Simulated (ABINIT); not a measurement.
The system is HgS.

```xyz
2
Lattice="0.0000 2.9259 2.9259 2.9259 0.0000 2.9259 2.9259 2.9259 0.0000" Properties=species:S:1:pos:R:3 pbc="T T T"
Hg    0.0000    0.0000    0.0000
S     4.3888    4.3888    4.3888
```

Measurements of this composition are mostly on another form, of space group No. 152.

Base run:

| Item | Value |
| --- | --- |
| Program | ABINIT 10.8.3 (patched build) |
| Functional | LDA |
| Potentials or basis | JTH PAW PBE v2.0 |
| Cutoff | 653 eV |
| k mesh | 8 × 8 × 8 |
| Occupations | fermi-dirac, width 0.05 eV |
| Spin | no spin polarisation |

Its results: band gap on the k mesh none (metal or under the smearing width); pressure -1.0 GPa.

The run is repeated on the same cell with these changes: functional from LDA to revPBE. What comes out?

Band gap on the k mesh none (metal or under the smearing width); pressure 6.0 GPa.

revPBE binds less tightly than LDA, so the same cell stands under more pressure.

Caveats: the PAW data sets were made with another functional, which shifts forces and pressure a little; spin-orbit coupling is left out, which moves the levels of the heavy elements.

Wall-clock times with 2 atoms in the input: LDA band structure, 3 min; revPBE band structure, 3.1 min. They ran on one thread of Intel Xeon Platinum 8375C (Ice Lake). Launch command: `abinit run.abi > log 2>&1`. Each time covers all that its run computed. The hosts were shared with other jobs, which can slow a run.
